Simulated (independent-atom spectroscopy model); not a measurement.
Data sheet for Zr₂SN₂ from an independent-atom model

Density 5.581 g/cm³ (from a cell in the Crystallography Open Database); formula mass 243 g/mol; mass fractions Zr 75.2 %, S 13.2 %, N 11.6 %.

**Ion backscattering.** Calculated for a thin film: kinematic factor at the mean atomic weight, Rutherford cross section in the laboratory frame with L'Ecuyer screening, area = atoms × cross section. Energy loss, isotope splitting and nuclear resonances are left out, resolution is ideal, and atoms about as light as the ion give no peak.

Conditions: 1.5 MeV ⁴He ions, scattering angle 170°.

| energy (keV) | assignment | relative intensity | kinematic factor | cross section (b/sr) |
| --- | --- | --- | --- | --- |
| 467 | N | 2.6 | 0.3113 | 0.0968 |
| 911 | S | 7.8 | 0.6076 | 0.579 |
| 1260 | Zr | 100.0 | 0.8401 | 3.69 |

**Neutron scattering length density.** Computed from tabulated neutron scattering lengths and cross sections; absorption goes as the wavelength, and magnetic scattering is left out.

Wavelength 1.798 Å.

```
Scattering length density                                : 4.97 × 10⁻⁶ Å⁻²
Critical q                                               : 0.0158 Å⁻¹
Absorption coefficient                                   : 0.0651 cm⁻¹
Incoherent coefficient                                   : 0.0145 cm⁻¹
N × coherent cross section (no crystal structure)        : 0.498 cm⁻¹
1/e length, absorption and incoherent                    : 126 mm
X-ray scattering length density at Cu Kα (rₑNΣf₁, Henke) : 43.0 × 10⁻⁶ Å⁻²
```
